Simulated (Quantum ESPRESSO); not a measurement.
## CeSb in Quantum ESPRESSO: convergence with k mesh

Input of the first run (k mesh 1 × 1 × 1); the others differ in this setting and in those tied to it:

pw.in

```
&CONTROL
  calculation = 'scf'
  prefix = 'pwscf'
  outdir = './tmp'
  pseudo_dir = './pseudo'
  tprnfor = .true.
  tstress = .true.
  disk_io = 'nowf'
/
&SYSTEM
  ibrav = 0
  nat = 2
  ntyp = 2
  ecutwfc = 50
  ecutrho = 300
  nbnd = 24
  occupations = 'smearing'
  smearing = 'gaussian'
  degauss = 0.00734986
  nspin = 2
  starting_magnetization(1) = 0.0833
  starting_magnetization(2) = 0
/
&ELECTRONS
  conv_thr = 4d-10
  electron_maxstep = 120
  mixing_beta = 0.3
/
ATOMIC_SPECIES
Ce   140.1160 Ce.GGA_PBE-JTH.UPF
Sb   121.7600 Sb.GGA_PBE-JTH.UPF
CELL_PARAMETERS angstrom
   0.0000000000    3.1995000000    3.1995000000
   3.1995000000    0.0000000000    3.1995000000
   3.1995000000    3.1995000000    0.0000000000
ATOMIC_POSITIONS crystal
Ce     0.0000000000    0.0000000000    0.0000000000
Sb     0.5000000000    0.5000000000    0.5000000000
K_POINTS automatic
1 1 1 0 0 0
```

Potentials or basis: JTH 2.0 PBE.

Launch:

```sh
$ OMP_NUM_THREADS=1 pw.x -in pw.in > pw.out
```

Hardware: 1 thread of Intel(R) Xeon(R) Platinum 8488C (Sapphire Rapids) (shared host).

Q: The values tried are 1 × 1 × 1, 2 × 2 × 2, 3 × 3 × 3, 4 × 4 × 4, 5 × 5 × 5, 6 × 6 × 6, 7 × 7 × 7, 8 × 8 × 8, 10 × 10 × 10, loosest first. From which on does the pressure stay within 0.1 GPa of the tightest run that finished?

A: From 5 × 5 × 5 on.

```tsv
k mesh	energy less the tightest run, at zero smearing (meV/atom)	pressure (GPa)	absolute moment (μB)	SCF cycles	CPU time (s)	peak memory (GiB)
1 × 1 × 1	4509.18	16.38	1.04	52	210	0.41
2 × 2 × 2	177.72	-1.97	0.34	15	76	0.42
3 × 3 × 3	34.62	-1.44	0.66	18	100	0.42
4 × 4 × 4	27.19	-0.70	0.90	33	190	0.44
5 × 5 × 5	-0.19	0.17	0.97	27	170	0.43
6 × 6 × 6	-0.28	0.15	0.97	21	150	0.45
7 × 7 × 7	0.42	0.09	0.94	24	200	0.46
8 × 8 × 8	0.30	0.10	0.93	24	220	0.47
10 × 10 × 10	0.00	0.10	0.94	27	340	0.51
```

Against the tightest run, the energy stays within 1 meV/atom from 5 × 5 × 5 on; the absolute moment stays within 0.02 μB from 7 × 7 × 7 on. Meshes of other sizes hit other points, so gaps and Fermi surfaces needn't settle smoothly. The tightest run that finished is the yardstick and may itself not be fully converged.

Caveat, for the tightest run too: the magnetic or orbital state may not be the lowest; spin-orbit coupling is left out, which moves the levels of the heavy elements; without U or exact exchange the f levels are misplaced, which can close gaps and shift moments and volumes. The state reached can hang on the start; a lower one may exist.

The version of Quantum ESPRESSO was 7.5.
